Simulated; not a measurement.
# Run times of several calculations on K2H4Pt

Cell: 14 atoms, space group P4_2/mnm, a = 5.578 Å, b = 5.578 Å, c = 8.112 Å, α = 90.00°, β = 90.00°, γ = 90.00°.

All runs are DFT with the program on 1 thread of Intel Xeon Platinum 8488C (Sapphire Rapids) (x86_64; 16 cores open to the job, memory cap 3.0 GiB, no GPU), a shared host.

Q: Rank the runs by wall time, shortest first.
A. single point, PBE, gradients read without the response of the cores, 420 eV, 6×6×4 k-points, smearing 0.05 eV
B. single point, PBE with spin–orbit coupling, gradients read without the response of the cores, 420 eV, 6×6×4 k-points, smearing 0.05 eV
C. single point, r2SCAN, gradients read without the response of the cores, 500 eV, 6×6×4 k-points, smearing 0.05 eV

A: A (21 s, 0.67 GiB), C (39 s, 1.2 GiB), B (2.5 min, 1.5 GiB).
